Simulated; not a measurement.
What hybrid functionals make of CsO

```cif
data_structure
_symmetry_space_group_name_H-M 'Immm'
_symmetry_Int_Tables_number 71
_cell_length_a 4.3124
_cell_length_b 6.4370
_cell_length_c 7.5255
_cell_angle_alpha 90.000
_cell_angle_beta 90.000
_cell_angle_gamma 90.000
_cell_volume 208.90
loop_
_atom_site_label
_atom_site_type_symbol
_atom_site_symmetry_multiplicity
_atom_site_Wyckoff_symbol
_atom_site_fract_x
_atom_site_fract_y
_atom_site_fract_z
_atom_site_occupancy
Cs1 Cs 4 i 0.00000 0.00000 0.25361 1
O1 O 4 g 0.50000 0.11689 0.50000 1
```

All runs: unnamed code, plane waves and PAW, scalar-relativistic (no spin–orbit coupling), 4×4×4 k-mesh, Gaussian smearing of 0.05 eV, no spin polarisation. Semilocal reference PBE: gap 1.93 eV, pressure 1.2 GPa. The hybrids carry no U.

Question: What gap and pressure does HSE06-type hybrid with a screening parameter of 0.3 Å⁻¹ give at this geometry?

Answer: Gap 3.04 eV, pressure 0.0 GPa.

Question: And the other functionals?

Answer: 
```tsv
functional	gap	pressure (GPa)	cutoff (eV)	core-seconds
HSE06-type hybrid with a screening parameter of 0.3 Å⁻¹	3.04 eV	0.0	420	84
r2SCANh	3.09 eV	-0.3	500	120
wPBEh	3.28 eV	-0.1	420	94
HSE06	3.28 eV	0.0	420	94
HISS	4.00 eV	-1.0	420	110
PBE0 + D4	4.02 eV	-0.8	420	95
PBE0-type hybrid with an exact-exchange fraction taken as 1/ε∞	4.59 eV	-0.4	420	190
```

In the PBE0 form the gap grows almost linearly with the exact-exchange fraction, by 0.84 eV for each tenth. HSE06 has the same quarter of exact exchange as PBE0 but screens its long-range part, and its gap is 0.74 eV narrower. The dielectric-dependent PBE0 form takes the fraction 0.315 = 1/ε∞, that is ε∞ = 3.2. On shared hosts the hybrid runs at the reference's cutoff took roughly 24 to 53 times the core time of the semilocal one on the same mesh, with some more bands.

Caveats: core times come from shared hosts and scatter; gaps are read on a coarse mesh; in at least one run the atoms feel forces of over 1 eV/Å; stress loosely converged.

Hardware used for the timed runs behind this: 4 threads of Arm Neoverse V1. The machines were shared with other jobs. The program was a development build.
